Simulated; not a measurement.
Relaxing dysprosium (hcp)

These are results of DFT, revPBE, plane waves (420 eV) with PAW, scalar-relativistic, not measurements. The PAW files were generated under PBE, with cores re-solved for the functional.

k-point mesh 10×10×6, Fermi-Dirac smearing 0.05 eV, starting moments 5.00, -5.00 μB. Cell and atoms relax.

Starting structure:

```cif
data_structure
_symmetry_space_group_name_H-M 'P 1'
_symmetry_Int_Tables_number 1
_cell_length_a 3.5903
_cell_length_b 3.5903
_cell_length_c 5.6475
_cell_angle_alpha 90.000
_cell_angle_beta 90.000
_cell_angle_gamma 120.000
_cell_volume 63.04
loop_
_atom_site_label
_atom_site_type_symbol
_atom_site_fract_x
_atom_site_fract_y
_atom_site_fract_z
_atom_site_occupancy
Dy1 Dy 0.33333 0.66667 0.25000 1
Dy2 Dy 0.66667 0.33333 0.75000 1
```

Question: What cell does the relaxation end in?

Answer: P6_3/mmc (spin ignored) with a = 3.686 Å, c = 5.960 Å (c/a = 1.617); 35.07 Å³ per atom against 31.52 at the start (11.3 %).

Question: How much energy does the relaxation gain?

Answer: 32.1 meV per atom.

Question: Which magnetic state does it end in?

Answer: antiferromagnetic, largest moment 4.72 μB in the atomic sphere; moments 4.72, -4.72 μB.

The f occupation was not exhaustively searched.

Time and hardware: the revPBE relaxation behind this (2 atoms in its input) took 25 s on 4 threads of Intel Xeon 6975P-C (Granite Rapids). Launch command: `dft run input.yaml --threads 4 --pin off --max-ram 8192MiB --backend cpu --events-out ev --progress --plain --runs-dir out`. The host was shared, so the time is rough. The program was a development build.
